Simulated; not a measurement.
# Hf3N2: how settings move the results

The task, for Hf3N2: see how the k-point mesh moves the results, then test the k-point mesh shifted by half a step.

Computed with an electronic-structure code (DFT r2SCAN, scalar-relativistic, plane waves, PAW, unless a step's input says otherwise).

2 further runs of the same task are left out: 1 that didn't finish, 1 set aside as unsound or not needed. Runs told in other sessions of the task aren't counted.

### Step 1. The system as given

Symmetry: R3m, No. 160, trigonal system. The conventional cell has a = 3.188 Å, b = 3.188 Å, c = 23.896 Å, α = 90.00°, β = 90.00°, γ = 120.00°. Hf (site symmetry 3m) has 3 N at 2.26 Å in its first shell of neighbours. Hf (site symmetry 3m) is surrounded by 6 N at 2.28 to 2.32 Å. Hf (site symmetry 3m) is surrounded by 3 N at 2.24 Å. Around N (site symmetry 3m) lie 6 Hf at 2.26 to 2.28 Å. N (site symmetry 3m) has 6 Hf at 2.24 to 2.32 Å in its first shell of neighbours.

Structure file:

```cif
data_structure
_symmetry_space_group_name_H-M 'P 1'
_symmetry_Int_Tables_number 1
_cell_length_a 8.1752
_cell_length_b 8.1752
_cell_length_c 8.1752
_cell_angle_alpha 22.488
_cell_angle_beta 22.488
_cell_angle_gamma 22.488
_cell_volume 70.11
loop_
_atom_site_label
_atom_site_type_symbol
_atom_site_fract_x
_atom_site_fract_y
_atom_site_fract_z
_atom_site_occupancy
Hf1 Hf 0.99907 0.99907 0.99907 1
Hf2 Hf 0.77692 0.77692 0.77692 1
Hf3 Hf 0.22289 0.22289 0.22289 1
N1 N 0.38752 0.38752 0.38752 1
N2 N 0.50250 0.50250 0.50250 1
```

Source of the structure: the Materials Project (structure only). It is taken as it stands there.

### Step 2. The base input

File input.yaml:

```yaml
crystal:
  lattice:
    - [1.594030058, 0.9203136831, 7.9652816906]
    - [-1.594030058, 0.9203136831, 7.9652816906]
    - [0.0, -1.8406273662, 7.9652816906]
  atoms:
    - { symbol: Hf, position: [0.999074, 0.999074, 0.999074] }
    - { symbol: Hf, position: [0.776915, 0.776915, 0.776915] }
    - { symbol: Hf, position: [0.222894, 0.222894, 0.222894] }
    - { symbol: "N", position: [0.387516, 0.387516, 0.387516] }
    - { symbol: "N", position: [0.502501, 0.502501, 0.502501] }
basis:
  ecutwfc: 500
kpoints:
  mp_grid: { grid: [12, 12, 12] }
hamiltonian:
  xc: r2scan
scf:
  occupations: { method: gaussian, width: 0.1 }
output:
  forces: true
  stress: true
  eigenvalues: true
  populations: true
  write_density: true
  write_potential: true
  elf: true
  volumetric_format: npy
```

It was run beforehand and gave: -9595.2631 eV/atom at zero smearing, pressure -2.02 GPa, largest force 0.099 eV/Å, no gap on the mesh, in 11 SCF cycles and 1.7 min.

### Step 3. K-point mesh: 1×1×1

Changes to input.yaml since step 2:

```diff
@@ -14,3 +14,3 @@
 kpoints:
-  mp_grid: { grid: [12, 12, 12] }
+  mp_grid: { grid: [1, 1, 1] }
 hamiltonian:
@@ -23,6 +23 @@
   eigenvalues: true
-  populations: true
-  write_density: true
-  write_potential: true
-  elf: true
-  volumetric_format: npy
```

Started as:

```
dft run input.yaml --threads 1 --pin off --max-ram 2560MiB --backend cpu --events-out ev --progress --plain --runs-dir out
```

The log of the run, shortened:

```text
Warning: RAYON_NUM_THREADS=1 ignored (pool sized by the plan → 1); use --threads N
[...]
Pseudopotentials: kind: paw
Pseudopotential: Hf, paw, valence charge 26, recommended cutoff 500 eV (meta_gga), Hf.paw
Pseudopotential: N, paw, valence charge 5, recommended cutoff 500 eV (meta_gga), N.paw
Functional definition: r2SCAN
[...]
Crystal: 5 atoms, lattice volume = 70.111 Å³
Basis set: ecut = 500 eV, 1775 PW (Γ), FFT grids on a1−a3, a2−a3, a3, exchange–correlation on 96×96×240 points (64 copies of the dense FFT grid, shifted against one another)
Bands: 53, of which v1, the nominal top of the filled ones, is band 44 counted from 1 (43 counted from 0)
Symmetry: 6 space group operations
Space group: R3m (ITA 160), of the structure as read, at distance tolerance 4.1e-5 Å
k-points: 1
[...]
SCF iter   1: F=—  HF=-47967.758863 eV  |F-HF|=—  |Δ(HF+E_count)|=         —  Δρ=6.64e-2  dr2=2.77e0  dr2_τ=6.35e-1  ethr=1.77e-3  ⟨swp⟩=5.0  Hψ=164  notcnv=0
[...]
SCF iter  13: F=-47968.366642 eV  HF=-47968.366642 eV  |F-HF|=1.17e-7  |Δ(HF+E_count)|=   2.45e-7  Δρ=1.15e-5  dr2=9.48e-8  dr2_τ=1.08e-8  ethr=1.14e-10  ⟨swp⟩=9.0  Hψ=276  notcnv=0
[...]
SCF converged after 13 iterations
Free energy (F): -47968.366642 eV
[...]
E sigma→0 (E₀):  -47968.299270 eV
Entropy (-TS):   -0.134744 eV (-26.949 meV/atom)
Fermi energy:    22.880016 eV
[...]
--- Forces (eV/Å), atoms counted from 1 ---
  atom   1  Hf     0.00000000    -0.00000000     4.78540320
  atom   2  Hf     0.00000000    -0.00000000    -1.27578680
  atom   3  Hf     0.00000000     0.00000000    -5.99300839
  atom   4  N      0.00000000     0.00000000     0.14777959
  atom   5  N      0.00000000     0.00000000     2.33543275
[...]
--- Stress (GPa, compression-positive) ---
       24.266523      -0.000000       0.000000
        0.000000      24.266523       0.000000
        0.000000       0.000000      22.195260
  P = ⅓ Tr σ = 23.5761 GPa (235.761 kbar)
--- Band table (eV) ---
[...]
```

Run time: 2.8 s. Hardware: 1 thread of Intel Xeon 6975P-C (Granite Rapids), shared host; peak memory 0.48 GiB.

Read-out: -9593.6599 eV/atom at zero smearing, pressure 23.58 GPa, largest force 5.993 eV/Å and a gap of 0.08 eV on the mesh.

### Step 4. K-point mesh: 3×3×3

Changes to input.yaml since step 3:

```diff
@@ -14,3 +14,3 @@
 kpoints:
-  mp_grid: { grid: [1, 1, 1] }
+  mp_grid: { grid: [3, 3, 3] }
 hamiltonian:
```

Started as:

```
dft run input.yaml --threads 1 --pin off --max-ram 2560MiB --backend cpu --events-out ev --progress --plain --runs-dir out
```

The log of the run, shortened:

```text
Warning: RAYON_NUM_THREADS=1 ignored (pool sized by the plan → 1); use --threads N
[...]
Pseudopotentials: kind: paw
Pseudopotential: Hf, paw, valence charge 26, recommended cutoff 500 eV (meta_gga), Hf.paw
Pseudopotential: N, paw, valence charge 5, recommended cutoff 500 eV (meta_gga), N.paw
Functional definition: r2SCAN
[...]
Crystal: 5 atoms, lattice volume = 70.111 Å³
Basis set: ecut = 500 eV, 1775 PW (Γ), FFT grids on a1−a3, a2−a3, a3, exchange–correlation on 96×96×240 points (64 copies of the dense FFT grid, shifted against one another)
Bands: 53, of which v1, the nominal top of the filled ones, is band 44 counted from 1 (43 counted from 0)
Symmetry: 6 space group operations
Space group: R3m (ITA 160), of the structure as read, at distance tolerance 4.1e-5 Å
k-points: 6 of 27 (time reversal used)
[...]
SCF iter   1: F=—  HF=-47976.208733 eV  |F-HF|=—  |Δ(HF+E_count)|=         —  Δρ=1.89e-2  dr2=1.36e0  dr2_τ=2.85e-1  ethr=1.77e-3  ⟨swp⟩=4.5  Hψ=949  notcnv=0  defer=2
[...]
SCF iter  11: F=-47976.235618 eV  HF=-47976.235618 eV  |F-HF|=4.15e-8  |Δ(HF+E_count)|=   3.24e-8  Δρ=7.54e-6  dr2=3.66e-8  dr2_τ=1.09e-9  ethr=1.14e-10  ⟨swp⟩=11.5  Hψ=1539  notcnv=0
[...]
SCF converged after 11 iterations
Free energy (F): -47976.235618 eV
[...]
E sigma→0 (E₀):  -47976.226781 eV
Entropy (-TS):   -0.017675 eV (-3.535 meV/atom)
Fermi energy:    21.665976 eV
[...]
--- Forces (eV/Å), atoms counted from 1 ---
  atom   1  Hf     0.00000000    -0.00000000     0.04822015
  atom   2  Hf     0.00000000     0.00000000    -0.02056287
  atom   3  Hf     0.00000000    -0.00000000    -0.16208588
  atom   4  N      0.00000000     0.00000000    -0.14723273
  atom   5  N      0.00000000     0.00000000     0.28163433
[...]
--- Stress (GPa, compression-positive) ---
        0.043739       0.000000      -0.000000
        0.000000       0.043739      -0.000000
       -0.000000      -0.000000      -3.493259
  P = ⅓ Tr σ = -1.1353 GPa (-11.353 kbar)
--- Band table (eV; the first three rows and the last of 6) ---
[...]
```

Run time: 4.5 s. Hardware: 1 thread of Intel Xeon 6975P-C (Granite Rapids), shared host; peak memory 0.48 GiB.

This run gives -9595.2454 eV/atom at zero smearing, pressure -1.14 GPa, largest force 0.282 eV/Å and no gap on the mesh.

### Step 5. K-point mesh set to 6×6×6

Changes to input.yaml since step 4:

```diff
@@ -14,3 +14,3 @@
 kpoints:
-  mp_grid: { grid: [3, 3, 3] }
+  mp_grid: { grid: [6, 6, 6] }
 hamiltonian:
```

Started as:

```
dft run input.yaml --threads 1 --pin off --max-ram 2560MiB --backend cpu --events-out ev --progress --plain --runs-dir out
```

The log of the run, shortened:

```text
Warning: RAYON_NUM_THREADS=1 ignored (pool sized by the plan → 1); use --threads N
[...]
Pseudopotentials: kind: paw
Pseudopotential: Hf, paw, valence charge 26, recommended cutoff 500 eV (meta_gga), Hf.paw
Pseudopotential: N, paw, valence charge 5, recommended cutoff 500 eV (meta_gga), N.paw
Functional definition: r2SCAN
[...]
Crystal: 5 atoms, lattice volume = 70.111 Å³
Basis set: ecut = 500 eV, 1775 PW (Γ), FFT grids on a1−a3, a2−a3, a3, exchange–correlation on 96×96×240 points (64 copies of the dense FFT grid, shifted against one another)
Bands: 53, of which v1, the nominal top of the filled ones, is band 44 counted from 1 (43 counted from 0)
Symmetry: 6 space group operations
Space group: R3m (ITA 160), of the structure as read, at distance tolerance 4.1e-5 Å
k-points: 32 of 216 (time reversal used)
[...]
SCF iter   1: F=—  HF=-47976.256506 eV  |F-HF|=—  |Δ(HF+E_count)|=         —  Δρ=1.39e-2  dr2=2.68e-1  dr2_τ=2.76e-1  ethr=1.77e-3  ⟨swp⟩=4.5  Hψ=5073  notcnv=0  defer=6
[...]
SCF iter  11: F=-47976.344709 eV  HF=-47976.344710 eV  |F-HF|=7.35e-8  |Δ(HF+E_count)|=   2.74e-8  Δρ=6.62e-6  dr2=3.43e-8  dr2_τ=3.60e-9  ethr=1.00e-10  ⟨swp⟩=5.0  Hψ=6470  notcnv=0
[...]
SCF converged after 11 iterations
Free energy (F): -47976.344709 eV
[...]
E sigma→0 (E₀):  -47976.339213 eV
Entropy (-TS):   -0.010994 eV (-2.199 meV/atom)
Fermi energy:    21.454164 eV
[...]
--- Forces (eV/Å), atoms counted from 1 ---
  atom   1  Hf     0.00000000    -0.00000000     0.12077585
  atom   2  Hf     0.00000000     0.00000000     0.00845081
  atom   3  Hf     0.00000000    -0.00000000    -0.14574924
  atom   4  N      0.00000000     0.00000000    -0.07998105
  atom   5  N     -0.00000000     0.00000000     0.09658418
[...]
--- Stress (GPa, compression-positive) ---
       -1.635942       0.000000      -0.000000
        0.000000      -1.635942      -0.000000
       -0.000000      -0.000000      -2.891181
  P = ⅓ Tr σ = -2.0544 GPa (-20.544 kbar)
--- Band table (eV; the first three rows and the last of 32) ---
[...]
```

Wall time 14 s (1 thread of Intel Xeon 6975P-C (Granite Rapids), shared host); peak memory 0.55 GiB.

Read-out: -9595.2678 eV/atom at zero smearing, pressure -2.05 GPa, largest force 0.146 eV/Å and no gap on the mesh.

### Step 6. K-point mesh set to 18×18×18

Changes to input.yaml since step 5:

```diff
@@ -14,3 +14,3 @@
 kpoints:
-  mp_grid: { grid: [6, 6, 6] }
+  mp_grid: { grid: [18, 18, 18] }
 hamiltonian:
```

Started as:

```
dft run input.yaml --threads 1 --pin off --max-ram 2560MiB --backend cpu --events-out ev --progress --plain --runs-dir out
```

The log of the run, shortened:

```text
Warning: RAYON_NUM_THREADS=1 ignored (pool sized by the plan → 1); use --threads N
[...]
Pseudopotentials: kind: paw
Pseudopotential: Hf, paw, valence charge 26, recommended cutoff 500 eV (meta_gga), Hf.paw
Pseudopotential: N, paw, valence charge 5, recommended cutoff 500 eV (meta_gga), N.paw
Functional definition: r2SCAN
[...]
Crystal: 5 atoms, lattice volume = 70.111 Å³
Basis set: ecut = 500 eV, 1775 PW (Γ), FFT grids on a1−a3, a2−a3, a3, exchange–correlation on 96×96×240 points (64 copies of the dense FFT grid, shifted against one another)
Bands: 53, of which v1, the nominal top of the filled ones, is band 44 counted from 1 (43 counted from 0)
Symmetry: 6 space group operations
Space group: R3m (ITA 160), of the structure as read, at distance tolerance 4.1e-5 Å
k-points: 580 of 5832 (time reversal used)
[...]
SCF iter   1: F=—  HF=-47976.232175 eV  |F-HF|=—  |Δ(HF+E_count)|=         —  Δρ=1.41e-2  dr2=3.04e-1  dr2_τ=2.77e-1  ethr=1.77e-3  ⟨swp⟩=4.4  Hψ=92046  notcnv=0  defer=73
[...]
SCF iter  11: F=-47976.318683 eV  HF=-47976.318683 eV  |F-HF|=3.60e-8  |Δ(HF+E_count)|=   1.00e-7  Δρ=6.40e-6  dr2=3.13e-8  dr2_τ=2.62e-9  ethr=1.14e-10  ⟨swp⟩=5.1  Hψ=117558  notcnv=0
[...]
SCF converged after 11 iterations
Free energy (F): -47976.318683 eV
[...]
E sigma→0 (E₀):  -47976.312669 eV
Entropy (-TS):   -0.012028 eV (-2.406 meV/atom)
Fermi energy:    21.459679 eV
[...]
--- Forces (eV/Å), atoms counted from 1 ---
  atom   1  Hf     0.00000000    -0.00000000     0.06942893
  atom   2  Hf     0.00000000     0.00000000    -0.02071074
  atom   3  Hf     0.00000000    -0.00000000    -0.09994611
  atom   4  N      0.00000000     0.00000000    -0.00972411
  atom   5  N      0.00000000     0.00000000     0.06103913
[...]
--- Stress (GPa, compression-positive) ---
       -1.593519       0.000000      -0.000000
        0.000000      -1.593519      -0.000000
       -0.000000      -0.000000      -2.762263
  P = ⅓ Tr σ = -1.9831 GPa (-19.831 kbar)
--- Band table (eV; the first three rows and the last of 580) ---
[...]
```

Run time: 4 min. Hardware: 1 thread of Intel Xeon 6975P-C (Granite Rapids), shared host; peak memory 1.9 GiB.

Result: -9595.2625 eV/atom at zero smearing, pressure -1.98 GPa, largest force 0.100 eV/Å and no gap on the mesh.

### Step 7. What the k-point mesh changes

ΔE: energy per atom at zero smearing, less that of the run at 18×18×18. Pressure is positive in compression.

| mesh | ΔE (meV/atom) | pressure (GPa) | largest change of a force component (eV/Å) | gap on the mesh (eV) | irreducible points | SCF cycles | CPU time |
| --- | --- | --- | --- | --- | --- | --- | --- |
| 1×1×1 | 1603 | 23.58 | 5.893 | 0.076 | 1 | 13 | 2.8 s |
| 3×3×3 | 17.2 | -1.14 | 0.221 | none | 6 | 11 | 4.5 s |
| 6×6×6 | -5.31 | -2.05 | 0.070 | none | 32 | 11 | 14 s |
| 12×12×12 | -0.61 | -2.02 | 0.010 | none | 189 | 11 | 1.7 min |
| 18×18×18 | 0.00 | -1.98 | 0.000 | none | 580 | 11 | 4 min |

The times were taken beside other jobs on the same host; read them as orders of magnitude.

### Step 8. K-point mesh shifted by half a step set to 6×6×6

Changes to input.yaml since step 6:

```diff
@@ -14,3 +14,3 @@
 kpoints:
-  mp_grid: { grid: [18, 18, 18] }
+  mp_grid: { grid: [6, 6, 6], shift: [0.5, 0.5, 0.5] }
 hamiltonian:
```

Started as:

```
dft run input.yaml --threads 1 --pin off --max-ram 2560MiB --backend cpu --events-out ev --progress --plain --runs-dir out
```

The log of the run, shortened:

```text
Warning: RAYON_NUM_THREADS=1 ignored (pool sized by the plan → 1); use --threads N
[...]
Pseudopotentials: kind: paw
Pseudopotential: Hf, paw, valence charge 26, recommended cutoff 500 eV (meta_gga), Hf.paw
Pseudopotential: N, paw, valence charge 5, recommended cutoff 500 eV (meta_gga), N.paw
Functional definition: r2SCAN
[...]
Crystal: 5 atoms, lattice volume = 70.111 Å³
Basis set: ecut = 500 eV, 1775 PW (Γ), FFT grids on a1−a3, a2−a3, a3, exchange–correlation on 96×96×240 points (64 copies of the dense FFT grid, shifted against one another)
Bands: 53, of which v1, the nominal top of the filled ones, is band 44 counted from 1 (43 counted from 0)
Symmetry: 6 space group operations
Space group: R3m (ITA 160), of the structure as read, at distance tolerance 4.1e-5 Å
k-points: 28 of 216 (time reversal used)
[...]
SCF iter   1: F=—  HF=-47976.259280 eV  |F-HF|=—  |Δ(HF+E_count)|=         —  Δρ=1.39e-2  dr2=2.66e-1  dr2_τ=2.75e-1  ethr=1.77e-3  ⟨swp⟩=4.4  Hψ=4453  notcnv=0  defer=4
[...]
SCF iter  10: F=-47976.347553 eV  HF=-47976.347553 eV  |F-HF|=4.97e-8  |Δ(HF+E_count)|=   1.48e-7  Δρ=7.61e-6  dr2=5.58e-8  dr2_τ=5.08e-9  ethr=1.14e-10  ⟨swp⟩=8.1  Hψ=5792  notcnv=0
[...]
SCF converged after 10 iterations
Free energy (F): -47976.347553 eV
[...]
E sigma→0 (E₀):  -47976.343888 eV
Entropy (-TS):   -0.007331 eV (-1.466 meV/atom)
Fermi energy:    21.457716 eV
[...]
--- Forces (eV/Å), atoms counted from 1 ---
  atom   1  Hf     0.00000000    -0.00000000     0.14164119
  atom   2  Hf     0.00000000     0.00000000     0.01428978
  atom   3  Hf     0.00000000    -0.00000000    -0.16477825
  atom   4  N      0.00000000     0.00000000    -0.10057124
  atom   5  N      0.00000000     0.00000000     0.10920945
[...]
--- Stress (GPa, compression-positive) ---
       -1.600968       0.000000      -0.000000
        0.000000      -1.600968      -0.000000
       -0.000000      -0.000000      -2.969237
  P = ⅓ Tr σ = -2.0571 GPa (-20.571 kbar)
--- Band table (eV; the first three rows and the last of 28) ---
[...]
```

Wall time 12 s (1 thread of Intel Xeon 6975P-C (Granite Rapids), shared host); peak memory 0.54 GiB.

Result: -9595.2688 eV/atom at zero smearing, pressure -2.06 GPa, largest force 0.165 eV/Å and no gap on the mesh.

### Step 9. Results

```
                                               quantity                                  value
k-point mesh: within 10 and 1 meV/atom of 18×18×18 from                        6×6×6; 12×12×12
             k-point mesh shifted by half a step: 6×6×6  pressure -2.1 GPa, no gap on the mesh
```

**Reading.** In the sweep of the k-point mesh, 12×12×12 already comes within 1 meV/atom of the reference, and so do all later runs, at about 0.42 of the reference's time. That is measured against the best run here, which may itself be short of the limit. The gaps on the coarsest meshes are artefacts of sampling: the crystal is a metal on the dense ones. The error changes sign along the series, since a k mesh isn't variational, and a metal needs dense meshes to resolve its Fermi surface. Forces come within 0.01 eV/Å only at the reference itself. Spin-orbit coupling is left out, which matters for the bands of Hf.
